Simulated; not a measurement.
**Run, SrLi2Nb2O7**

Input file of the program:

```yaml
crystal:
  lattice:
    - [-2.832514, 2.836261, 0.0]
    - [2.832514, 0.0, 9.120008]
    - [2.832514, 2.836261, 0.0]
  atoms:
    - { symbol: O, position: [0.2855, 0.571, 0.7145] }
    - { symbol: O, position: [0.7145, 0.429, 0.2855] }
    - { symbol: Sr, position: [0.0, 0.0, 0.0] }
    - { symbol: O, position: [0.5, 0.0, 0.5] }
    - { symbol: Nb, position: [0.38456, 0.76912, 0.61544] }
    - { symbol: Nb, position: [0.61544, 0.23088, 0.38456] }
    - { symbol: Li, position: [0.25, 0.5, 0.25] }
    - { symbol: Li, position: [0.75, 0.5, 0.75] }
    - { symbol: O, position: [0.1073, 0.2146, 0.3927] }
    - { symbol: O, position: [0.3927, 0.7854, 0.1073] }
    - { symbol: O, position: [0.8927, 0.7854, 0.6073] }
    - { symbol: O, position: [0.6073, 0.2146, 0.8927] }
  symmetry: { tolerance: 0.0003 }
kpoints:
  mp_grid: { grid: [6, 6, 6], shift: [0, 0, 0] }
  band_path:
    path:
      - [0.0, 0.0, 0.0]
      - [0.5, 0.0, 0.5]
      - [0.47522453, 0.02477547, 0.52477547]
      - [-0.47522453, 0.97522453, 0.47522453]
      - [0.0, 0.5, 0.0]
      - [0.47648266, 0.5, 0.47648266]
      - [-0.47648266, 0.5, 0.52351734]
      - [-0.5, 0.5, 0.5]
      - [-0.5, 0.74315668, 0.5]
      - [0.5, 0.25684332, 0.5]
      - [0.5, 0.0, 0.5]
    npoints: 7
magnetization:
  spin_polarized: false
scf:
  occupations: { method: fermi_dirac }
  lower_state_search: "off"
  max_iter: 200
hamiltonian:
  pseudopotentials: { kind: paw }
  xc: pbe
basis:
  ecutwfc: 420
  fft_grid_basis: typed
output:
  forces: true
  stress: true
  eigenvalues: true
  populations: true
  elf: true
  write_potential: true
  volumetric_format: npy
  dos:
    e_range: [-12, 8]
    de: 0.05
    projected: { site_lists: { Li: [Li], Nb: [Nb], O: [O], Sr: [Sr] } }
  write_density: true
checkpoint:
  read: saved_state
```

Run as

```sh
dft run input.yaml --threads 1 --pin off --max-ram 2560MiB --backend cpu --events-out ev --progress --plain --runs-dir out
```

The saved state is an earlier solution for the same cell, perhaps on another mesh. 

Excerpt of what it printed:

```
Pseudopotentials: kind: paw
Pseudopotential: O, paw, valence charge 6, recommended cutoff 420 eV (normal), O.paw
Pseudopotential: Sr, paw, valence charge 10, recommended cutoff 420 eV (normal), Sr.paw
Pseudopotential: Nb, paw, valence charge 13, recommended cutoff 420 eV (normal), Nb.paw
Pseudopotential: Li, paw, valence charge 3, recommended cutoff 420 eV (normal), Li.paw
Functional definition: PBE
  exchange = pbe_x(kappa = kappa, mu = beta*pi^2/3)
  correlation = pbe_c(beta = beta)
Crystal: 12 atoms, lattice volume = 146.536 Å³
Basis set: ecut = 420 eV, 2851 PW (Γ), exchange–correlation on 54×128×54 points (8 copies of the dense FFT grid, shifted against one another)
Bands: 54, of which v1, the nominal top of the filled ones, is band 42 counted from 1 (41 counted from 0)
Symmetry: 8 space group operations
Space group: Fmmm (ITA 69), of the structure as read, at distance tolerance 1.6e-3 Å
k-points: 46 of 216
Initial density: read from a saved state, or passed on in memory by an earlier SCF of this step, an earlier step, the calling program or the single point that the run made first
Functional: x = pbe(κ = 0.804, μ = 0.2195), c = pbe(β = 0.0667)
SCF iter   1: F=—  Δρ=5.89e-4  dr2=3.28e-4
SCF iter   2: F=—  Δρ=3.16e-4  dr2=6.79e-5
SCF iter   3: F=—  Δρ=1.45e-4  dr2=2.19e-5
SCF iter   4: F=—  Δρ=3.46e-5  dr2=1.98e-6
SCF iter   5: F=—  Δρ=2.88e-5  dr2=1.05e-6
SCF iter   6: F=-17044.9435 eV  Δρ=6.26e-6  dr2=2.69e-8
Free energy (F): -17044.9435 eV
Harris-Foulkes:  -17044.9435 eV  (|F-HF|=1.30e-7)
Internal energy: -17044.9434 eV  (E = F + TS)
E sigma→0 (E₀):  -17044.9434 eV
Entropy (-TS):    0.0000 eV (-0.006 meV/atom)
Fermi energy:    8.3376 eV
--- Per-component energies (eV) ---
  E_band       = -627.9113
  E_kinetic    = 2308.4402
  E_local      = -5749.9417  (includes V_loc(G=0)·N_el)
  E_nonlocal   = 698.6745
  E_hartree    = 1961.1220
  E_xc         = -1067.1736
  E_vxc        = -1280.5823  (∫ρ·V_xc dr)
  E_paw        = -9986.3251  (= ΣΔE_a)
  E_vpaw       = -526.7628  (= ΣTr[D̂ρ^β])
  E_aug_tail   = 0.0171  (compensation charges beyond the density's cutoff)
  E_ewald      = -5209.7567
  E_smearing   =  0.0000  (= −TS)
--- Forces (eV/Å), atoms counted from 1 ---
  atom   1  O      0.0000     0.0000    -2.4042
  atom   2  O      0.0000     0.0000     2.4042
  atom   3  Sr     0.0000     0.0000     0.0000
  atom   4  O      0.0000     0.0000     0.0000
  atom   5  Nb     0.0000     0.0000     1.6701
  atom   6  Nb     0.0000     0.0000    -1.6701
  atom   7  Li     0.0000     0.0000     0.0000
  atom   8  Li     0.0000     0.0000     0.0000
  atom   9  O      0.0000     0.0000    -0.2229
  atom  10  O      0.0000     0.0000     0.2229
  atom  11  O      0.0000     0.0000     0.2229
  atom  12  O      0.0000     0.0000    -0.2229
--- Stress (GPa, compression-positive) ---
       -1.4021       0.0000       0.0000
        0.0000      -1.6080       0.0000
        0.0000       0.0000       8.0534
  P = ⅓ Tr σ = 1.6811 GPa (16.811 kbar)
--- Löwdin populations: 12 sites ---
  site symbol       q [e]
     0      O      6.7951
     1      O      6.7951
     2     Sr      8.2439
     3      O      6.9028
     4     Nb     11.5716
     5     Nb     11.5716
     6     Li      2.2463
     7     Li      2.2463
     8      O      6.7560
     9      O      6.7560
    10      O      6.7560
    11      O      6.7560
  spilling = 0.0072 (of n_electrons = 84.0000)
```

Origin: a database entry at a rescaled volume. Caveats: forces this large suggest misplaced atoms in the database entry; atoms or cell far from equilibrium.

Cost: the run behind this (12 atoms in its input) needed 88 s on one thread (processor not recorded). The program was a development build.
